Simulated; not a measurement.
Clamped-ion strain scan in CrIr

Theory: DFT PBEsol, scalar-relativistic, plane waves, PAW. The runs took a 420 eV cutoff, a Γ-centred 21×21×12 mesh and Gaussian smearing (0.15 eV). Spin–orbit coupling is left out, which matters for the heavy elements here. No spin polarisation. A magnetic state may lie lower. Energies are free energies at this smearing, counted from the undisturbed cell; pressure is positive in compression.

Zero of the scan (as given, not relaxed at this level; it stands at -5.1 GPa, and it needn't be the usual structure):

```
CELL_PARAMETERS angstrom
2.66753 0.00000 0.00000
-1.33377 2.31015 0.00000
0.00000 0.00000 4.19974
ATOMIC_POSITIONS crystal
Cr 0.66667 0.33333 0.00000
Ir 0.33333 0.66667 0.50000
```

The cell is strained by ε times the Voigt pattern (0, 1, 0, 0, 0, 0) (xx, yy, zz, yz, xz, xy; engineering shear) with fractional coordinates fixed. The cell is metallic on the mesh throughout.

```tsv
ε	ΔE (meV/atom)
-0.1500	760.6
-0.0750	135.5
0.0000	0.0
0.0375	44.1
0.1125	256.8
0.1500	397.9
```

**Question.** Predict the stress summed along the pattern (GPa, tension positive) at each point.

**Answer.**
```
      ε  stress summed along the pattern (GPa, tension positive)
-0.1500                                                  -158.96
-0.0750                                                   -55.55
 0.0000                                                     4.80
 0.0375                                                    23.23
 0.1125                                                    44.03
 0.1500                                                    48.63
```

Timing: 6 of the runs behind this (PBEsol single point; inputs of 2 atoms) needed 6.1 to 17 s of wall time each (median 15 s), on one thread (processor not recorded). The program was a development build.
